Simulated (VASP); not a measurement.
# Find the fault: KMgF₃, vacuum levels of a slab or layer

KMgF₃, slab, 15 atoms in the cell. PBEsol; PAW potentials K_sv, Mg, F (PBE set).

The run ends normally, but its results are wrong: face levels off by up to 3.145 eV; forces off by up to 0.730 eV/Å; energy lower by 39.0 meV/atom.

The input:

INCAR:
```
SYSTEM = KMgF3
PREC = Accurate ; ENCUT = 525
EDIFF = 1E-6 ; ISMEAR = 0
SIGMA = 0.1 ; LREAL = .False.
LASPH = .True. ; ALGO = Normal
NELM = 150 ; LWAVE = .False.
LCHARG = .False. ; GGA = PS
KPAR = 4 ; LVHAR = .True.
LVACPOTAV = .True. ; LDIPOL = .True.
IDIPOL = 3 ; DIPOL = 0.5 0.5 0.5
AMIN = 0.01
```

KPOINTS:
```
Automatic mesh
0
Gamma
  5 5 1
  0 0 0
```

POSCAR:
```
KMgF3
1.0
    5.6332894326      0.0000000000      0.0000000000
   -2.8166447162      4.8785717555      0.0000000000
    0.0000000000      0.0000000000      8.7494519520
K Mg F
3 3 9
Direct
    0.1666666667      0.5833333333      0.1714393094
    0.8333333333      0.9166666667      0.4342878618
    0.5000000000      0.2500000000      0.6971364144
    0.5000000000      0.2500000000      0.3028635856
    0.1666666667      0.5833333333      0.5657121382
    0.8333333333      0.9166666667      0.8285606906
    0.6666666667      0.5833333333      0.1714393094
    0.6666666667      0.0833333333      0.1714393094
    0.1666666667      0.0833333333      0.1714393094
    0.3333333333      0.9166666667      0.4342878618
    0.3333333333      0.4166666667      0.4342878618
    0.8333333333      0.4166666667      0.4342878618
    0.0000000000      0.2500000000      0.6971364144
    0.0000000000      0.7500000000      0.6971364144
    0.5000000000      0.7500000000      0.6971364144
```

Commands:
```
cat potpaw_PBE.64/K_sv/POTCAR potpaw_PBE.64/Mg/POTCAR potpaw_PBE.64/F/POTCAR > POTCAR
mpirun -np 4 vasp_std > vasp.out
```

## Answer

Cause: vacuum far too thin for the dipole correction (3 Å).

What mends it: Vacuum (Å): 3 becomes 15.

The working inputs serve as the yardstick here. Their own meshes and cutoffs needn't be converged.

Time and hardware: 3 timed runs behind this took 35 s to 1.7 h of wall time each, on 4 MPI ranks of Intel Xeon 6975P-C (Granite Rapids). Among them: PBEsol relaxation, 1.7 h. The hosts were shared, so the times are rough.
